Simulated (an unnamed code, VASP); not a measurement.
**Cross-check of Ga32P32H (bond-centred H in GaP) between VASP and the unnamed code**

One calculation is typed for both programs; each brings its own data sets. How far apart do they land? Of the first pair: The structure shown is the start of the unnamed-code relaxation below; VASP solves that cell, so the two are compared at the walk's first step.

Main program and level: unnamed code; plane waves, with VASP 6.6.1 beside it; PBE.

### 1. Set-up

The cell holds 65 atoms: 32 Ga, 32 P and 1 H. Its edges and angles: a = 11.010 Å, b = 11.010 Å, c = 11.010 Å, α = 90.0°, β = 90.0°, γ = 90.0°. It derives from GaP (GaP (F-43m)). Nearest the centre at fractional (0.443, 0.451, 0.581): H65 at 0.02 Å, P40 at 1.63 Å, Ga29 at 1.65 Å, P61 at 2.81 Å, Ga15 at 2.89 Å, Ga22 at 2.97 Å, P43 at 3.06 Å, P50 at 3.15 Å. The cell carries charge +1.

### 2. The unnamed code: relaxation, PBE

The unnamed code runs on its default PAW (the set named soft_2) files.

The two programs are compared at the cell with which this relaxation starts, whose forces are those of its first step.

The input, input.yaml:

```yaml
relax:
  f_tol: 0.02
  max_steps: 80
  random_displacement: { amplitude: 0.02, seed: 843 }
crystal:
  lattice:
    - [11.01025696, 0.0, 0.0]
    - [0.0, 0.0, -11.01025696]
    - [0.0, 11.01025696, 0.0]
  atoms:
    - { symbol: Ga, position: [0.0, 0.0, 0.0] }
    - { symbol: Ga, position: [0.0, 0.25, 0.25] }
    - { symbol: Ga, position: [0.25, 0.0, 0.25] }
    - { symbol: Ga, position: [0.25, 0.25, 0.0] }
    - { symbol: P, position: [0.125, 0.125, 0.125] }
    - { symbol: P, position: [0.125, 0.375, 0.375] }
    - { symbol: P, position: [0.375, 0.125, 0.375] }
    - { symbol: P, position: [0.375, 0.375, 0.125] }
    - { symbol: Ga, position: [0.0, 0.0, 0.5] }
    - { symbol: Ga, position: [0.0, 0.25, 0.75] }
    - { symbol: Ga, position: [0.25, 0.0, 0.75] }
    - { symbol: Ga, position: [0.25, 0.25, 0.5] }
    - { symbol: P, position: [0.125, 0.125, 0.625] }
    - { symbol: P, position: [0.125, 0.375, 0.875] }
    - { symbol: P, position: [0.375, 0.125, 0.875] }
    - { symbol: P, position: [0.352720774, 0.352720774, 0.647279226] }
    - { symbol: Ga, position: [0.0, 0.5, 0.0] }
    - { symbol: Ga, position: [0.0, 0.75, 0.25] }
    - { symbol: Ga, position: [0.25, 0.5, 0.25] }
    - { symbol: Ga, position: [0.25, 0.75, 0.0] }
    - { symbol: P, position: [0.125, 0.625, 0.125] }
    - { symbol: P, position: [0.125, 0.875, 0.375] }
    - { symbol: P, position: [0.375, 0.625, 0.375] }
    - { symbol: P, position: [0.375, 0.875, 0.125] }
    - { symbol: Ga, position: [0.0, 0.5, 0.5] }
    - { symbol: Ga, position: [0.0, 0.75, 0.75] }
    - { symbol: Ga, position: [0.25, 0.5, 0.75] }
    - { symbol: Ga, position: [0.25, 0.75, 0.5] }
    - { symbol: P, position: [0.125, 0.625, 0.625] }
    - { symbol: P, position: [0.125, 0.875, 0.875] }
    - { symbol: P, position: [0.375, 0.625, 0.875] }
    - { symbol: P, position: [0.375, 0.875, 0.625] }
    - { symbol: Ga, position: [0.5, 0.0, 0.0] }
    - { symbol: Ga, position: [0.5, 0.25, 0.25] }
    - { symbol: Ga, position: [0.75, 0.0, 0.25] }
    - { symbol: Ga, position: [0.75, 0.25, 0.0] }
    - { symbol: P, position: [0.625, 0.125, 0.125] }
    - { symbol: P, position: [0.625, 0.375, 0.375] }
    - { symbol: P, position: [0.875, 0.125, 0.375] }
    - { symbol: P, position: [0.875, 0.375, 0.125] }
    - { symbol: Ga, position: [0.5, 0.0, 0.5] }
    - { symbol: Ga, position: [0.5, 0.25, 0.75] }
    - { symbol: Ga, position: [0.75, 0.0, 0.75] }
    - { symbol: Ga, position: [0.75, 0.25, 0.5] }
    - { symbol: P, position: [0.625, 0.125, 0.625] }
    - { symbol: P, position: [0.625, 0.375, 0.875] }
    - { symbol: P, position: [0.875, 0.125, 0.875] }
    - { symbol: P, position: [0.875, 0.375, 0.625] }
    - { symbol: Ga, position: [0.5, 0.5, 0.0] }
    - { symbol: Ga, position: [0.5, 0.75, 0.25] }
    - { symbol: Ga, position: [0.75, 0.5, 0.25] }
    - { symbol: Ga, position: [0.75, 0.75, 0.0] }
    - { symbol: P, position: [0.625, 0.625, 0.125] }
    - { symbol: P, position: [0.625, 0.875, 0.375] }
    - { symbol: P, position: [0.875, 0.625, 0.375] }
    - { symbol: P, position: [0.875, 0.875, 0.125] }
    - { symbol: Ga, position: [0.522279226, 0.522279226, 0.477720774] }
    - { symbol: Ga, position: [0.5, 0.75, 0.75] }
    - { symbol: Ga, position: [0.75, 0.5, 0.75] }
    - { symbol: Ga, position: [0.75, 0.75, 0.5] }
    - { symbol: P, position: [0.625, 0.625, 0.625] }
    - { symbol: P, position: [0.625, 0.875, 0.875] }
    - { symbol: P, position: [0.875, 0.625, 0.875] }
    - { symbol: P, position: [0.875, 0.875, 0.625] }
    - { symbol: H, position: [0.442568, 0.450578, 0.580645] }
  host:
    repeats: [2, 2, 2]
    atoms:
      - { symbol: Ga, position: [0.0, 0.0, 0.0] }
      - { symbol: Ga, position: [0.0, 0.5, 0.5] }
      # ... 6 more atoms of the perfect host
total_charge: 1
basis:
  ecutwfc: 420
  xc_grid: 2
hamiltonian:
  xc: pbe
kpoints:
  mp_grid: { grid: [1, 1, 1], shift: [0.25, 0.25, 0.25] }
scf:
  occupations: { method: fermi_dirac, width: 0.01 }
  max_iter: 120
output:
  forces: true
  charged_corrections:
    epsilon: 10.62
    static_epsilon: 12.85
    defect_position: [0.442568, 0.450578, 0.580645]
checkpoint:
  write: "../relax0.run"
  compress: false
  write_wavefunctions: true
  write_every: 100000
```

On the command line:

```sh
> dft run input.yaml --threads 2 --pin off --max-ram 4710MiB --backend cpu --events-out ev --progress --plain --runs-dir out
```

Numbers of over 12 decimals in the logs are rounded to 6 here.

The program printed:

```text
Engine: dft, aarch64-unknown-linux-gnu
Pseudopotentials: kind: paw
Pseudopotential: Ga, paw, valence charge 13, recommended cutoff 420 eV (normal), Ga.paw
Pseudopotential: P, paw, valence charge 5, recommended cutoff 420 eV (normal), P.paw
Pseudopotential: H, paw, valence charge 1, recommended cutoff 420 eV (normal), H.paw
Functional definition: PBE
  parameter kappa = 0.804
  parameter beta = 0.066725
  exchange = pbe_x(kappa = kappa, mu = beta*pi^2/3)
  correlation = pbe_c(beta = beta)
Crystal: 65 atoms, lattice volume = 1334.727 Å³
Basis set: ecut = 420 eV, 26001 PW (Γ), exchange–correlation on 150×150×150 points (8 copies of the dense FFT grid, shifted against one another)
Bands: 353, of which v1, the nominal top of the filled ones, is band 288 counted from 1 (287 counted from 0)
Symmetry: 1 space group operations
k-points: 1
Non-local potential: Ga, projectors of the file, l = 0: 2, l = 1: 2, l = 2: 3, l = 3: 1
Non-local potential: P, projectors of the file, l = 0: 2, l = 1: 2, l = 2: 2
Non-local potential: H, projectors of the file, l = 0: 2, l = 1: 1
PAW form: soft (Blöchl's): semilocal exchange-correlation on the pseudo side does not see the compensation charge
PAW one-centre angular grid: Ga, 590 points (default); XC on 64 Gauss nodes
PAW one-centre angular grid: P, 110 points (default); XC on 64 Gauss nodes
PAW one-centre angular grid: H, 110 points (default); XC on 64 Gauss nodes
Initial density: superposition of atomic densities (neutral atoms scaled as one to the charged cell's electrons: chi_scale 0, normalization atom), corrected by the library's trained network
Initial wavefunctions: pseudopotential atomic-orbital guess
Functional: x = pbe(κ = 0.804, μ = 0.219515), c = pbe(β = 0.066725)
SCF iter   1: F=—  HF=-145287.401125 eV  |F-HF|=—  |Δ(HF+E_count)|=         —  Δρ=6.93e-3  dr2=6.45e-1  ethr=1.77e-3  ⟨swp⟩=7.0  Hψ=1472  notcnv=0
preconditioner: auto → Resta (q_TF=auto, 2.372 Å⁻¹)  ε∞=4.0  [insulator: Δε(μ)=1.386 eV  Ē_g=13.976 eV  σ=0.010 eV  W_gap=1.00  n_scr=304 (ndim 8)  ℏωp=24.4 eV  f_vac=0.016  D(μ)=0.00/eV (n_scr^D=0)  ε∞_Penn≈4.0]
SCF iter   2: F=—  HF=-145287.169540 eV  |F-HF|=—  |Δ(HF+E_count)|=   2.32e-1  Δρ=1.77e-3  dr2=5.01e-2  ethr=1.12e-4  ⟨swp⟩=3.0  Hψ=700  notcnv=0  defer=60
SCF iter   3: F=—  HF=-145287.145168 eV  |F-HF|=—  |Δ(HF+E_count)|=   2.44e-2  Δρ=1.28e-3  dr2=2.21e-2  ethr=8.70e-6  ⟨swp⟩=3.0  Hψ=591  notcnv=0  defer=60
SCF iter   4: F=—  HF=-145287.143391 eV  |F-HF|=—  |Δ(HF+E_count)|=   1.78e-3  Δρ=3.30e-4  dr2=1.33e-3  ethr=3.84e-6  ⟨swp⟩=2.0  Hψ=586  notcnv=0  defer=60
SCF iter   5: F=—  HF=-145287.143726 eV  |F-HF|=—  |Δ(HF+E_count)|=   3.35e-4  Δρ=1.26e-4  dr2=4.09e-4  ethr=2.31e-7  ⟨swp⟩=2.0  Hψ=583  notcnv=0  defer=60
SCF iter   6: F=—  HF=-145287.143762 eV  |F-HF|=—  |Δ(HF+E_count)|=   3.67e-5  Δρ=3.49e-5  dr2=4.03e-5  ethr=7.10e-8  ⟨swp⟩=2.0  Hψ=581  notcnv=0  defer=60
SCF iter   7: F=-145287.143762 eV  HF=-145287.143764 eV  |F-HF|=2.19e-6  |Δ(HF+E_count)|=   1.83e-6  Δρ=1.69e-5  dr2=4.61e-6  ethr=1.74e-9  ⟨swp⟩=5.0  Hψ=1289  notcnv=0
SCF 1 converged in 7 iterations: F = -145287.143762 eV  dr2 = 4.61e-6
  greatest PAW one-centre occupation: 0.994 electrons in one spin orbital (limit 2), on the Ga atom at site 56 (counted from 0), in its partial waves of l = 2
relax step   1: F+E_penalty+E_count = -145287.14376184 eV  Δ(F+E_penalty+E_count) = +0.000e0 eV  max|allowed force component| = 1.543e0 eV/Å  Δτ_max = 0.0000 Å  (7 SCF iters, dr2 threshold 1.00e-5 eV, accepted)
Initial density: handed on by an earlier stage of this run
Initial wavefunctions: those handed on with the density
iter 1 solved again at ethr=2.44e-5 eV; its pass at ethr=3.10e-3 eV (dr2=1.41e-1 eV) is discarded
SCF iter   1: F=—  HF=-145287.815556 eV  |F-HF|=—  |Δ(HF+E_count)|=         —  Δρ=4.57e-3  dr2=1.41e-1  ethr=2.44e-5  ⟨swp⟩=2.0  Hψ=1509  notcnv=0  defer=60
preconditioner: auto → Resta (q_TF=auto, 2.372 Å⁻¹)  ε∞=4.1  [insulator: Δε(μ)=1.555 eV  Ē_g=13.798 eV  σ=0.010 eV  W_gap=1.00  n_scr=304 (ndim 8)  ℏωp=24.4 eV  f_vac=0.013  D(μ)=0.00/eV (n_scr^D=0)  ε∞_Penn≈4.1]
SCF iter   2: F=—  HF=-145287.794789 eV  |F-HF|=—  |Δ(HF+E_count)|=   2.08e-2  Δρ=2.31e-3  dr2=3.29e-2  ethr=2.44e-5  ⟨swp⟩=3.0  Hψ=399  notcnv=0  defer=60
SCF iter   3: F=—  HF=-145287.791627 eV  |F-HF|=—  |Δ(HF+E_count)|=   3.16e-3  Δρ=3.38e-4  dr2=1.53e-3  ethr=5.72e-6  ⟨swp⟩=3.0  Hψ=591  notcnv=0  defer=60
SCF iter   4: F=—  HF=-145287.791611 eV  |F-HF|=—  |Δ(HF+E_count)|=   1.63e-5  Δρ=1.48e-4  dr2=3.05e-4  ethr=2.66e-7  ⟨swp⟩=3.0  Hψ=583  notcnv=0  defer=60
SCF iter   5: F=—  HF=-145287.791492 eV  |F-HF|=—  |Δ(HF+E_count)|=   1.18e-4  Δρ=4.18e-5  dr2=3.22e-5  ethr=5.29e-8  ⟨swp⟩=2.0  Hψ=641  notcnv=0  defer=60
SCF iter   6: F=-145287.791507 eV  HF=-145287.791503 eV  |F-HF|=4.08e-6  |Δ(HF+E_count)|=   1.11e-5  Δρ=1.64e-5  dr2=5.30e-6  ethr=5.59e-9  ⟨swp⟩=4.0  Hψ=982  notcnv=0
[...]
--- Relaxed structure (9 steps of the walk, 9 accepted, 0 SCFs on fresh bases) ---
  F+E_penalty+E_count = -145287.92184028 eV   max|allowed force component| = 1.352e-3 eV/Å
  atoms:
    - { symbol: Ga, position: [-0.000258221, -0.00013172, 0.000674272] }
    - { symbol: Ga, position: [-0.000388503, 0.249581, 0.250431] }
    - { symbol: Ga, position: [0.249452, -0.000261971, 0.250433] }
    - { symbol: Ga, position: [0.248970, 0.249097, 0.00158393] }
    - { symbol: P, position: [0.124247, 0.124374, 0.126009] }
    - { symbol: P, position: [0.124446, 0.375181, 0.374798] }
    - { symbol: P, position: [0.375050, 0.124575, 0.374799] }
    - { symbol: P, position: [0.374919, 0.375046, 0.123759] }
    - { symbol: Ga, position: [-0.000896058, -0.000772003, 0.499935] }
    - { symbol: Ga, position: [-0.000974952, 0.249419, 0.751280] }
    - { symbol: Ga, position: [0.249296, -0.000844847, 0.751279] }
    - { symbol: Ga, position: [0.243045, 0.243178, 0.496520] }
    - { symbol: P, position: [0.122249, 0.122375, 0.626565] }
    - { symbol: P, position: [0.121860, 0.373851, 0.878420] }
    - { symbol: P, position: [0.373731, 0.122001, 0.878407] }
    - { symbol: P, position: [0.354987, 0.355124, 0.643965] }
    - { symbol: Ga, position: [-0.000957958, 0.500480, 0.00170163] }
    - { symbol: Ga, position: [0.000674844, 0.750595, 0.250048] }
    - { symbol: Ga, position: [0.249946, 0.498104, 0.248472] }
    - { symbol: Ga, position: [0.249815, 0.749955, 0.000435936] }
    - { symbol: P, position: [0.125135, 0.624931, 0.125537] }
    - { symbol: P, position: [0.125030, 0.874746, 0.375686] }
    - { symbol: P, position: [0.373121, 0.629325, 0.370619] }
    - { symbol: P, position: [0.374032, 0.875621, 0.124577] }
    - { symbol: Ga, position: [0.00046009, 0.500619, 0.500154] }
    - { symbol: Ga, position: [0.000366142, 0.750051, 0.750708] }
    - { symbol: Ga, position: [0.243300, 0.502698, 0.757455] }
    - { symbol: Ga, position: [0.250263, 0.751969, 0.502259] }
    - { symbol: P, position: [0.125179, 0.625140, 0.625043] }
    - { symbol: P, position: [0.124553, 0.874506, 0.875858] }
    - { symbol: P, position: [0.375343, 0.625167, 0.875376] }
    - { symbol: P, position: [0.375200, 0.876442, 0.625282] }
    - { symbol: Ga, position: [0.500352, -0.000825986, 0.00169569] }
    - { symbol: Ga, position: [0.497976, 0.250070, 0.248471] }
    - { symbol: Ga, position: [0.750467, 0.000803957, 0.250049] }
    - { symbol: Ga, position: [0.749829, 0.249945, 0.000438552] }
    - { symbol: P, position: [0.624803, 0.125261, 0.125535] }
    - { symbol: P, position: [0.629200, 0.373240, 0.370619] }
    - { symbol: P, position: [0.874623, 0.125155, 0.375685] }
    - { symbol: P, position: [0.875490, 0.374162, 0.124581] }
    - { symbol: Ga, position: [0.500489, 0.000591011, 0.500154] }
    - { symbol: Ga, position: [0.502585, 0.243447, 0.757445] }
    - { symbol: Ga, position: [0.749920, 0.000493823, 0.750710] }
    - { symbol: Ga, position: [0.751847, 0.250387, 0.502258] }
    - { symbol: P, position: [0.625015, 0.125306, 0.625041] }
    - { symbol: P, position: [0.625045, 0.375478, 0.875379] }
    - { symbol: P, position: [0.874375, 0.124678, 0.875860] }
    - { symbol: P, position: [0.876315, 0.375326, 0.625283] }
    - { symbol: Ga, position: [0.500528, 0.500658, 0.000289705] }
    - { symbol: Ga, position: [0.501353, 0.753928, 0.246665] }
    - { symbol: Ga, position: [0.753795, 0.501481, 0.246668] }
    - { symbol: Ga, position: [0.750693, 0.750822, -9.272578222363008e-5] }
    - { symbol: P, position: [0.625561, 0.625690, 0.124385] }
    - { symbol: P, position: [0.625379, 0.875968, 0.374916] }
    - { symbol: P, position: [0.875838, 0.625509, 0.374916] }
    - { symbol: P, position: [0.875011, 0.875139, 0.125469] }
    - { symbol: Ga, position: [0.531431, 0.531548, 0.470395] }
    - { symbol: Ga, position: [0.498369, 0.752551, 0.751035] }
    - { symbol: Ga, position: [0.752430, 0.498500, 0.751037] }
    - { symbol: Ga, position: [0.754119, 0.754249, 0.499155] }
    - { symbol: P, position: [0.630065, 0.630191, 0.628366] }
    - { symbol: P, position: [0.625067, 0.875301, 0.875433] }
    - { symbol: P, position: [0.875175, 0.625198, 0.875435] }
    - { symbol: P, position: [0.875984, 0.876112, 0.626648] }
    - { symbol: H, position: [0.430904, 0.431087, 0.570697] }
```

It took 6.5 min on 2 threads of Arm Neoverse V1, shared host; peak memory 2.6 GiB.

[end of part 1 of 3]

[Lines on the potential files, build, host, timing and source positions are cut from VASP's logs without a mark.]

[Logs are printed without paths, hosts, clocks, repeated set-up lines and the standing remarks that a program may print on its own settings, such as how far it seeks lower states.]

[Hosts, paths, dates, database ids (printed as entryN), source tags and the programs' standing remarks are cut or masked in the printed files.]

[VASP runs that did not converge can be left out without a line of their own.]
